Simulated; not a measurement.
# CuCl (F-43m): response to moved atoms and strain

Aim: move atoms of CuCl (F-43m) or strain its cell, and read the forces, the stress and the rise in energy.

Method: DFT r²SCAN, scalar-relativistic, plane waves, PAW.

3 further runs of the same task are left out: 2 that didn't finish, 1 set aside as unsound or not needed.

## 1. The structure to begin with

Symmetry: F-43m, No. 216, cubic system. Conventional cell: a = 5.356 Å, b = 5.356 Å, c = 5.356 Å, α = 90.00°, β = 90.00°, γ = 90.00°. Cu (site symmetry -43m) has 4 Cl at 2.32 Å as nearest neighbours. Cl (site symmetry -43m) has 4 Cu at 2.32 Å as nearest neighbours.

As a file:

```cif
data_structure
_symmetry_space_group_name_H-M 'F-43m'
_symmetry_Int_Tables_number 216
_cell_length_a 5.3565
_cell_length_b 5.3565
_cell_length_c 5.3565
_cell_angle_alpha 90.000
_cell_angle_beta 90.000
_cell_angle_gamma 90.000
_cell_volume 153.69
loop_
_atom_site_label
_atom_site_type_symbol
_atom_site_symmetry_multiplicity
_atom_site_Wyckoff_symbol
_atom_site_fract_x
_atom_site_fract_y
_atom_site_fract_z
_atom_site_occupancy
Cu1 Cu 4 a 0.00000 0.00000 0.00000 1
Cl1 Cl 4 c 0.25000 0.25000 0.25000 1
```

An earlier run at r²SCAN left this cell at 19.211 Å³/atom and 0.02 GPa (12×12×12 mesh).

The changes: atom 2 (Cl) moved 0.08 Å along y; strain e4 = +0.02, atoms carried along; all atoms moved at random (σ = 0.1 Å), cell strained at random (1 %).

## 2. Atom 2 (Cl) moved 0.08 Å along y

input.yaml reads:

```yaml
crystal:
  lattice:
    - [0.0, 2.6782434428, 2.6782434428]
    - [2.6782434428, 0.0, 2.6782434428]
    - [2.6782434428, 2.6782434428, 0.0]
  atoms:
    - { symbol: Cu, position: [0.0, 0.0, 0.0] }
    - { symbol: Cl, position: [0.7649351621, 0.7350648379, 0.7649351621] }
basis:
  ecutwfc: 500
  ecutrho_ratio: 4
kpoints:
  mp_grid: { grid: [12, 12, 12] }
hamiltonian:
  xc: r2scan
scf:
  occupations: { method: gaussian, width: 0.05 }
output:
  forces: true
  stress: true
  eigenvalues: true
  write_density: true
  write_potential: true
  elf: true
  volumetric_format: npy
```

Launch:

```console
dft run input.yaml --threads 4 --pin off --max-ram 7168MiB --backend cpu --events-out ev --progress --plain --runs-dir out
```

The log of the run (excerpt; [...] marks lines left out):

```text
Warning: RAYON_NUM_THREADS=4 ignored (pool sized by the plan → 4); use --threads N
[...]
Pseudopotentials: kind: paw
Pseudopotential: Cu, paw, valence charge 19, recommended cutoff 500 eV (meta_gga), Cu.paw
Pseudopotential: Cl, paw, valence charge 7, recommended cutoff 500 eV (meta_gga), Cl.paw
Functional definition: r2SCAN
[...]
Crystal: 2 atoms, lattice volume = 38.422 Å³
Basis set: ecut = 500 eV, 941 PW (Γ), exchange–correlation on 120×120×120 points (64 copies of the dense FFT grid, shifted against one another)
Bands: 17, of which v1, the nominal top of the filled ones, is band 13 counted from 1 (12 counted from 0)
Symmetry: 4 space group operations
Space group: Imm2 (ITA 44), of the structure as read, at distance tolerance 3.4e-5 Å
k-points: 280 of 1728 (time reversal used)
[...]
SCF iter   1: F=—  HF=-7715.877135 eV  |F-HF|=—  |Δ(HF+E_count)|=         —  Δρ=2.61e-2  dr2=1.50e-1  dr2_τ=2.25e-3  ethr=1.77e-3  ⟨swp⟩=5.4  Hψ=24584  notcnv=0
[...]
SCF iter   7: F=-7715.856881 eV  HF=-7715.856881 eV  |F-HF|=2.10e-9  |Δ(HF+E_count)|=   1.06e-7  Δρ=4.01e-6  dr2=2.83e-9  dr2_τ=4.28e-10  ethr=3.85e-10  ⟨swp⟩=9.9  Hψ=34683  notcnv=0
[...]
SCF converged after 7 iterations
Free energy (F): -7715.856881 eV
[...]
E sigma→0 (E₀):  -7715.856881 eV
Fermi energy:    8.129407 eV
[...]
--- Forces (eV/Å), atoms counted from 1 ---
  atom   1  Cu     0.00000000     0.16321676    -0.00000000
  atom   2  Cl     0.00000000    -0.16316662    -0.00000000
[...]
--- Stress (GPa, compression-positive) ---
        0.263682      -0.000000       1.295118
        0.000000       0.089632       0.000000
        1.295118       0.000000       0.263682
  P = ⅓ Tr σ = 0.2057 GPa (2.057 kbar)
--- Band table (eV; the first three rows and the last of 280) ---
  k-point 0: bands = ["-107.3068", "-63.2010", "-63.1917", "-63.1872", "-10.4025", "2.1327", "2.2762", "2.4238", "6.0011", "6.0104", "7.4893", "7.5707", "7.6662", "8.5927", "14.6978", "14.7002", "14.7177"]
[...]
```

Wall time 5.2 s (4 threads of Intel Xeon 6975P-C (Granite Rapids), shared host); peak memory 0.72 GiB.

This gives: volume 19.211 Å³/atom, pressure 0.21 GPa, gap on the mesh 0.93 eV.

Forces on the atoms, as numbers:

```csv
atom,x (eV/Å),y (eV/Å),z (eV/Å)
Cu1,0.000,0.163,0.000
Cl2,0.000,-0.163,0.000
```

The maps below are laid out on this run's own conventional cell (a, b, c = 3.788, 3.788, 5.356 Å).

Density in a lattice plane of the grid's cell (edges 3.79 and 5.36 Å, at 0.000 of the third edge), which holds Cu and Cl.

Values in e/Å³, 12 rows by 8 columns:
```
13.50  3.26  0.25  0.07  0.04  0.07  0.25  3.26
 0.66  0.33  0.10  0.04  0.02  0.04  0.10  0.33
 0.11  0.08  0.04  0.02  0.02  0.02  0.04  0.08
 0.04  0.03  0.03  0.02  0.02  0.02  0.03  0.03
 0.02  0.02  0.03  0.04  0.05  0.04  0.03  0.02
 0.01  0.02  0.06  0.15  0.22  0.15  0.06  0.02
 0.02  0.05  0.20  0.66  1.03  0.66  0.20  0.05
 0.04  0.10  0.49  1.54  1.29  1.54  0.49  0.10
 0.10  0.17  0.67  1.67  0.09  1.67  0.67  0.17
 0.64  0.38  0.52  1.42  1.64  1.42  0.52  0.38
13.49  3.21  0.37  0.47  0.63  0.47  0.37  3.21
70.81 11.98  0.41  0.14  0.13  0.14  0.41 11.98
```
Columns run along the first of these edges and rows up along the second, over one cell in 8 and 12 even steps from the bottom left corner. Atoms in the plane (fractional): Cu at (0.00, 0.00), Cl at (0.50, 0.26).

ELF in the same plane.

Values, 12 rows by 8 columns:
```
0.46 0.26 0.17 0.09 0.05 0.09 0.17 0.26
0.16 0.16 0.14 0.06 0.02 0.06 0.14 0.16
0.09 0.09 0.06 0.02 0.01 0.02 0.06 0.09
0.03 0.03 0.02 0.02 0.02 0.02 0.02 0.03
0.01 0.01 0.02 0.07 0.10 0.07 0.02 0.01
0.01 0.02 0.16 0.45 0.57 0.45 0.16 0.02
0.01 0.13 0.59 0.80 0.84 0.80 0.59 0.13
0.03 0.28 0.78 0.81 0.61 0.81 0.78 0.28
0.08 0.24 0.82 0.77 0.24 0.77 0.82 0.24
0.15 0.12 0.59 0.87 0.78 0.87 0.59 0.12
0.46 0.23 0.13 0.68 0.81 0.68 0.13 0.23
0.93 0.43 0.14 0.17 0.34 0.17 0.14 0.43
```
Columns run along the first of these edges and rows up along the second, over one cell in 8 and 12 even steps from the bottom left corner. Atoms in the plane (fractional): Cu at (0.00, 0.00), Cl at (0.50, 0.26).

Both are smooth fields of the valence electrons: close to the nuclei they are not physical.

Maxima of ELF outside the ion cores: 0.88 in the shell around Cl, 0.8 Å from Cl.

## 3. Strain e4 = +0.02, atoms carried along

input.yaml reads:

```yaml
crystal:
  lattice:
    - [0.0, 2.7050258772, 2.7050258772]
    - [2.6782434428, 0.0267824344, 2.6782434428]
    - [2.6782434428, 2.6782434428, 0.0267824344]
  atoms:
    - { symbol: Cu, position: [0.0, 0.0, 0.0] }
    - { symbol: Cl, position: [0.75, 0.75, 0.75] }
basis:
  ecutwfc: 500
  ecutrho_ratio: 4
kpoints:
  mp_grid: { grid: [12, 12, 12] }
hamiltonian:
  xc: r2scan
scf:
  occupations: { method: gaussian, width: 0.05 }
output:
  forces: true
  stress: true
  eigenvalues: true
```

Launch:

```console
dft run input.yaml --threads 4 --pin off --max-ram 7168MiB --backend cpu --events-out ev --progress --plain --runs-dir out
```

The log of the run (excerpt; [...] marks lines left out):

```text
Warning: RAYON_NUM_THREADS=4 ignored (pool sized by the plan → 4); use --threads N
[...]
[... 4 set-up lines as earlier in the session ...]
[...]
Crystal: 2 atoms, lattice volume = 38.418 Å³
Basis set: ecut = 500 eV, 953 PW (Γ), exchange–correlation on 120×120×120 points (64 copies of the dense FFT grid, shifted against one another)
Bands: 17, of which v1, the nominal top of the filled ones, is band 13 counted from 1 (12 counted from 0)
[... 2 set-up lines as earlier in the session ...]
k-points: 280 of 1728 (time reversal used)
[...]
SCF iter   1: F=—  HF=-7715.881667 eV  |F-HF|=—  |Δ(HF+E_count)|=         —  Δρ=2.61e-2  dr2=1.50e-1  dr2_τ=2.20e-3  ethr=1.77e-3  ⟨swp⟩=5.6  Hψ=24728  notcnv=0
[...]
SCF iter   7: F=-7715.861319 eV  HF=-7715.861319 eV  |F-HF|=2.29e-9  |Δ(HF+E_count)|=   1.00e-7  Δρ=3.87e-6  dr2=2.45e-9  dr2_τ=3.72e-10  ethr=3.85e-10  ⟨swp⟩=5.3  Hψ=21316  notcnv=0
[...]
SCF converged after 7 iterations
Free energy (F): -7715.861319 eV
[...]
E sigma→0 (E₀):  -7715.861319 eV
Fermi energy:    8.091411 eV
[...]
--- Forces (eV/Å), atoms counted from 1 ---
  atom   1  Cu    -0.07730279    -0.00000000     0.00000000
  atom   2  Cl     0.07727700    -0.00000000     0.00000000
[...]
--- Stress (GPa, compression-positive) ---
        0.054764       0.000000      -0.000000
        0.000000       0.060227      -0.873706
       -0.000000      -0.873706       0.060227
  P = ⅓ Tr σ = 0.0584 GPa (0.584 kbar)
--- Band table (eV; the first three rows and the last of 280) ---
  k-point 0: bands = ["-107.2922", "-63.1804", "-63.1789", "-63.1775", "-10.3976", "2.2827", "2.2829", "2.2856", "6.0173", "6.0180", "7.5772", "7.5937", "7.6154", "8.5674", "14.5515", "14.6990", "14.8440"]
[...]
```

Wall time 4.4 s (4 threads of Intel Xeon 6975P-C (Granite Rapids), shared host); peak memory 0.72 GiB.

This gives: volume 19.209 Å³/atom, pressure 0.06 GPa, mesh gap 0.95 eV.

Forces on the atoms, as numbers:

```csv
atom,x (eV/Å),y (eV/Å),z (eV/Å)
Cu1,-0.077,0.000,0.000
Cl2,0.077,0.000,0.000
```

## 4. All atoms moved at random (σ = 0.1 Å), cell strained at random (1 %)

input.yaml reads:

```yaml
crystal:
  lattice:
    - [-0.0276574533, 2.6974750022, 2.6141483442]
    - [2.6696975283, -0.0118902229, 2.5983811138]
    - [2.6879002891, 2.6999105326, -0.0300929837]
  atoms:
    - { symbol: Cu, position: [0.0191511345, 0.0165461779, -0.0220508285] }
    - { symbol: Cl, position: [0.7308488655, 0.7334538221, 0.7720508285] }
basis:
  ecutwfc: 500
  ecutrho_ratio: 4
kpoints:
  mp_grid: { grid: [12, 12, 12] }
hamiltonian:
  xc: r2scan
scf:
  occupations: { method: gaussian, width: 0.05 }
output:
  forces: true
  stress: true
  eigenvalues: true
```

Launch:

```console
dft run input.yaml --threads 4 --pin off --max-ram 7168MiB --backend cpu --events-out ev --progress --plain --runs-dir out
```

The log of the run (excerpt; [...] marks lines left out):

```text
Warning: RAYON_NUM_THREADS=4 ignored (pool sized by the plan → 4); use --threads N
[...]
[... 4 set-up lines as earlier in the session ...]
[...]
Crystal: 2 atoms, lattice volume = 38.177 Å³
Basis set: ecut = 500 eV, 949 PW (Γ), exchange–correlation on 120×120×120 points (64 copies of the dense FFT grid, shifted against one another)
Bands: 17, of which v1, the nominal top of the filled ones, is band 13 counted from 1 (12 counted from 0)
Symmetry: 1 space group operations
Space group: P1 (ITA 1), of the structure as read, at distance tolerance 3.4e-5 Å
k-points: 868 of 1728 (time reversal used)
[...]
SCF iter   1: F=—  HF=-7715.847846 eV  |F-HF|=—  |Δ(HF+E_count)|=         —  Δρ=2.59e-2  dr2=1.47e-1  dr2_τ=2.58e-3  ethr=1.77e-3  ⟨swp⟩=5.4  Hψ=76588  notcnv=0
[...]
SCF iter   7: F=-7715.828374 eV  HF=-7715.828374 eV  |F-HF|=1.09e-9  |Δ(HF+E_count)|=   1.13e-7  Δρ=4.54e-6  dr2=4.52e-9  dr2_τ=6.43e-10  ethr=3.85e-10  ⟨swp⟩=5.8  Hψ=67295  notcnv=0
[...]
SCF converged after 7 iterations
Free energy (F): -7715.828374 eV
[...]
E sigma→0 (E₀):  -7715.828374 eV
Fermi energy:    8.274641 eV
[...]
--- Forces (eV/Å), atoms counted from 1 ---
  atom   1  Cu     0.01770855     0.03289259    -0.34231774
  atom   2  Cl    -0.01769646    -0.03288085     0.34222734
[...]
--- Stress (GPa, compression-positive) ---
        1.531586      -2.848535       0.638434
       -2.848535       1.490451       0.422518
        0.638433       0.422518       0.970864
  P = ⅓ Tr σ = 1.3310 GPa (13.310 kbar)
--- Band table (eV; the first three rows and the last of 868) ---
  k-point 0: bands = ["-107.3029", "-63.2098", "-63.1832", "-63.1710", "-10.3676", "1.9755", "2.3343", "2.6550", "5.9777", "6.0620", "7.3403", "7.6057", "7.7481", "8.8012", "14.7551", "14.8416", "14.9676"]
[...]
```

It took 12 s on 4 threads of Intel Xeon 6975P-C (Granite Rapids), shared host; peak memory 1.1 GiB.

In short: volume 19.088 Å³/atom, pressure 1.33 GPa, mesh gap 1.05 eV.

Forces on the atoms, as numbers:

```csv
atom,x (eV/Å),y (eV/Å),z (eV/Å)
Cu1,0.018,0.033,-0.342
Cl2,-0.018,-0.033,0.342
```

## 5. Results

| change | change of free energy (meV/atom) | largest force (eV/Å) | largest change of stress (GPa) |
| --- | --- | --- | --- |
| atom 2 (Cl) moved 0.08 Å along y | 3.27 | 0.163 | 1.30 |
| strain e4 = +0.02, atoms carried along | 1.05 | 0.077 | 0.87 |
| all atoms moved at random (σ = 0.1 Å), cell strained at random (1 %) | 17.52 | 0.344 | 2.85 |

Moving atom 2 by 0.08 Å meets a restoring force of 0.163 eV/Å along the move, a force constant of about 2.0 eV/Å². The strain e4 = +0.02 changes that stress component by -0.87 GPa (compression positive), a ratio of 44 GPa; that is a secant over a finite strain with the atoms carried along, not the elastic constant. No change lowers the energy by more than 0.5 meV/atom; other distortions weren't tried.
